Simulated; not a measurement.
A plane-wave DFT run (scalar-relativistic PAW potentials unless the input names others): input and command.

```yaml
crystal:
  lattice:
    - [4.8279556281, 0.0, 0.0]
    - [0.0, 4.8279556281, 0.0]
    - [0.0, 0.0, 3.2374529826]
  atoms:
    - { symbol: Sn, position: [0.5, 0.5, 0.0] }
    - { symbol: Sn, position: [0.0, 0.0, 0.5] }
    - { symbol: O, position: [0.6934755847, 0.6934755847, 0.5] }
    - { symbol: O, position: [0.8065244153, 0.1934755847, 0.0] }
    - { symbol: O, position: [0.1934755847, 0.8065244153, 0.0] }
    - { symbol: O, position: [0.3065244153, 0.3065244153, 0.5] }
basis:
  ecutwfc: 420
kpoints:
  mp_grid: { grid: [6, 6, 8] }
hamiltonian:
  xc: pbe
scf:
  occupations: { method: gaussian, width: 0.02 }
  max_iter: 5
output:
  forces: true
  eigenvalues: true
  stress: true
```

```bash
dft run input.yaml --threads 1 --pin off --max-ram 2560MiB --backend cpu --events-out ev --progress --plain --runs-dir out
```

Abridged log:
```
Basis set: ecut = 420 eV, 1495 PW (Γ), exchange–correlation on 72×72×48 points (8 copies of the dense FFT grid, shifted against one another)
Bands: 32, of which v1, the nominal top of the filled ones, is band 26 counted from 1 (25 counted from 0)
Symmetry: 16 space group operations
k-points: 50 of 288
SCF iter   1: F=—  HF=-14317.967339 eV  |F-HF|=—  |Δ(HF+E_count)|=         —  Δρ=1.29e-3  dr2=5.49e-4  ethr=1.77e-3  ⟨swp⟩=6.3  Hψ=7086  notcnv=0
SCF iter   2: F=—  HF=-14317.968926 eV  |F-HF|=—  |Δ(HF+E_count)|=   1.59e-3  Δρ=6.22e-4  dr2=1.12e-4  ethr=1.06e-6  ⟨swp⟩=2.3  Hψ=3419  notcnv=0  defer=40
SCF iter   3: F=—  HF=-14317.969192 eV  |F-HF|=—  |Δ(HF+E_count)|=   2.66e-4  Δρ=2.56e-4  dr2=3.08e-5  ethr=2.16e-7  ⟨swp⟩=3.7  Hψ=5878  notcnv=0
automatic band count: iteration 3 solves 31 bands in place of 32: the levels show a gap, and the empty bands left out lie too high to hold charge; the band table lists the bands solved (type scf.n_extra_bands for more)
SCF iter   4: F=—  HF=-14317.969177 eV  |F-HF|=—  |Δ(HF+E_count)|=   1.44e-5  Δρ=4.06e-5  dr2=1.04e-6  ethr=5.93e-8  ⟨swp⟩=2.7  Hψ=4652  notcnv=0
SCF iter   5: F=-14317.969179 eV  HF=-14317.969179 eV  |F-HF|=1.10e-7  |Δ(HF+E_count)|=   1.74e-6  Δρ=1.30e-5  dr2=8.15e-8  ethr=1.92e-10  ⟨swp⟩=7.8  Hψ=10917  notcnv=0
automatic band count: iteration 5 solves 32 bands in place of 31: the SCF can't look for a level among the bands left out, or has no iteration left to take one in, so it keeps every band
SCF 1 converged in 5 iterations: F = -14317.969179 eV  dr2 = 8.15e-8
SCF converged after 5 iterations
Free energy (F): -14317.969179 eV
Harris-Foulkes:  -14317.969179 eV  (|F-HF|=1.10e-7)
Internal energy: -14317.969179 eV  (E = F + TS)
E sigma→0 (E₀):  -14317.969179 eV
Fermi energy:    9.082297 eV
--- Forces (eV/Å), atoms counted from 1 ---
  atom   1  Sn     0.00000000     0.00000000     0.00000000
  atom   2  Sn     0.00000000     0.00000000     0.00000000
  atom   3  O     -0.00483482    -0.00483482     0.00000000
  atom   4  O      0.00483482    -0.00483482     0.00000000
  atom   5  O     -0.00483482     0.00483482     0.00000000
  atom   6  O      0.00483482     0.00483482     0.00000000
--- Stress (GPa, compression-positive) ---
       -0.012170       0.000000       0.000000
        0.000000      -0.012170       0.000000
        0.000000       0.000000       0.036692
  P = ⅓ Tr σ = 0.0041 GPa (0.041 kbar)
```

One setting here is unusual or wrong in general: too few SCF iterations (scf.max_iter: not typed → 5). For this cell it did little harm to the result: the run converged in 5 SCF iterations with an energy at zero smearing within 0.01 meV/atom of the reference's, pressure 0.00 GPa, largest force 0.007 eV/Å, gap on the mesh 0.68 eV. A reference run on usual settings, whose relaxation ended at this geometry, converged, and the end of its own relaxation has pressure 0.00 GPa, largest force 0.007 eV/Å, gap on the mesh 0.68 eV.

Time: 13 s on 1 thread of AMD EPYC 7R43 64-Core Processor (Zen 3), on a shared host, peak memory 0.43 GiB.